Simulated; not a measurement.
# Zn: response to strain

Zn is deformed so: x and y strained by -3 %, z held. What stress and forces result, by LAPW, PAW and all-electron datasets made for the crystal?

Program: an electronic-structure code. Level of theory: DFT PBE, scalar-relativistic. These are calculated values, not measurements.

1 further run of the same task is left out (set aside as unsound or not needed).

## (1) The structure to begin with

Symmetry: P6_3/mmc, No. 194, hexagonal system. The conventional cell has a = 2.635 Å, b = 2.635 Å, c = 5.093 Å, α = 90.00°, β = 90.00°, γ = 120.00°. Around Zn (site symmetry -6m2) lie 12 Zn at 2.64 to 2.97 Å.

Coordinates:

```cif
data_structure
_symmetry_space_group_name_H-M 'P 1'
_symmetry_Int_Tables_number 1
_cell_length_a 2.6354
_cell_length_b 2.6354
_cell_length_c 5.0927
_cell_angle_alpha 90.000
_cell_angle_beta 90.000
_cell_angle_gamma 120.000
_cell_volume 30.63
loop_
_atom_site_label
_atom_site_type_symbol
_atom_site_fract_x
_atom_site_fract_y
_atom_site_fract_z
_atom_site_occupancy
Zn1 Zn 0.33333 0.66667 0.25000 1
Zn2 Zn 0.66667 0.33333 0.75000 1
```

Atoms are numbered in the order of the input: Zn1, Zn2.

## (2) The deformed structure

Space group P6_3/mmc before, P6_3/mmc after.

## (3) Full-potential LAPW

Input file input.yaml:

```yaml
crystal:
  lattice:
    - [2.5563227947, 0.0, 0.0]
    - [-1.2781613973, 2.2138404805, 0.0]
    - [0.0, 0.0, 5.0927270444]
  atoms:
    - { symbol: Zn, position: [0.3333333333, 0.6666666667, 0.25] }
    - { symbol: Zn, position: [0.6666666667, 0.3333333333, 0.75] }
kpoints:
  mp_grid: { grid: [18, 18, 10] }
scf:
  occupations: { method: fermi_dirac, width: 0.08 }
hamiltonian:
  xc: pbe
  pseudopotentials: { kind: all_electron, lapw: { basis_error: 0.001 } }
output:
  forces: true
  stress: true
  eigenvalues: true
```

## (4) Frozen-core PAW

Edit input.yaml of step 3 so:

```diff
@@ -14,3 +14,3 @@
   xc: pbe
-  pseudopotentials: { kind: all_electron, lapw: { basis_error: 0.001 } }
+  pseudopotentials: { kind: paw }
 output:
@@ -19 +19,2 @@
   eigenvalues: true
+  efg: { contact_densities: true }
```

## (5) Datasets made for this crystal

Edit input.yaml of step 4 so:

```diff
@@ -14,3 +14,3 @@
   xc: pbe
-  pseudopotentials: { kind: paw }
+  pseudopotentials: { kind: all_electron, datasets: crystal }
 output:
```

(Steps that only read results are left out.)

**Question.** What will these runs give? Wanted: pressure; largest shear or deviatoric stress.

**Answer**, as computed:

| quantity | value |
| --- | --- |
| pressure | LAPW 6.50, PAW 6.51, crystal datasets 6.50 GPa |
| largest shear or deviatoric stress (LAPW) | 4.52 GPa |

The largest part of the stress beyond the pressure is 4.52 GPa in size, in the zz component; the atoms are carried along and not relaxed. No run of the undeformed cell stands beside it, so the pressure holds what the given cell had before the change. PAW: stress within 0.02 GPa of LAPW. Crystal datasets: stress within 0.01 GPa of LAPW.

**Sources of the measured values.**

Zinc: structure, compression and core levels

Zinc is a hexagonal close-packed metal whose cell is stretched along $c$, so that bonding within the basal layers is stronger than between them. The anisotropy shows in the linear thermal expansion at 6.2 GPa, $15\times10^{-6}$ K$^{-1}$ along $a$ and $65\times10^{-6}$ K$^{-1}$ along $c$, from synchrotron diffraction on foil in a diamond-anvil cell with NaCl as medium [1]; the source finds both close to ambient-pressure values [1].

Compression reduces $c/a$. At room temperature the ratio falls to $\sqrt{3}$ near 10 GPa; at 600 K this takes 10.4 GPa [1]. This is the proposed isomorphic change from hcp to hcp′, with no discernible jump in volume [1]. A third-order Birch-Murnaghan fit to room-temperature data spanning both regimes gives $V_0 = 30.6 \pm 0.1$ Å$^3$ for the two-atom cell, $B_0 = 63 \pm 2$ GPa and $B_0' = 5.6 \pm 0.4$ [1]. Thermal expansion makes this volume roughly 2% larger than that of a static lattice, and the bulk modulus correspondingly lower.

Photoemission puts the Zn $2p_{3/2}$ level of a sputtered zinc film at 1021.8 eV [2]. The L$_3$ absorption edge of a 309 nm evaporated film, read at half the slope, lies at 1021.0 eV [4]. The L$_2$ edge from the same spectrum, 1048.0 eV [4], is doubtful: it implies a $2p$ splitting of 27.0 eV, against the usual 23 eV or so.

For ten monolayers of zinc on n-type GaP(100) at 298 K, the $3d$ peak lies at $-10.6 \pm 0.1$ eV relative to the Fermi level, with its spin-orbit components unresolved [3]; this describes a supported overlayer, not bulk zinc.

Sources

[1] "High-pressure high-temperature phase diagram of zinc" (2018, arXiv:1806.09412)
[2] "Zn1−xTex Ovonic Threshold Switching Device Performance and its Correlation to Material Parameters" (2018, doi:10.1038/s41598-018-30207-0)
[3] "Ultrafast time-resolved extreme ultraviolet (XUV) photoelectron spectroscopy of hole transfer in a Zn/n-GaP Schottky junction" (2018, doi:10.1063/1.5046776)
[4] "Demonstration of Near Edge X-ray Absorption Fine Structure Spectroscopy of Transition Metals Using Xe/He Double Stream Gas Puff Target Soft X-ray Source" (2021, doi:10.3390/ma14237337)

Run times: 3 timed runs behind this (inputs of 2 atoms) took 6.1 to 44 s of wall time each, on one thread (processor not recorded). The program was a development build.
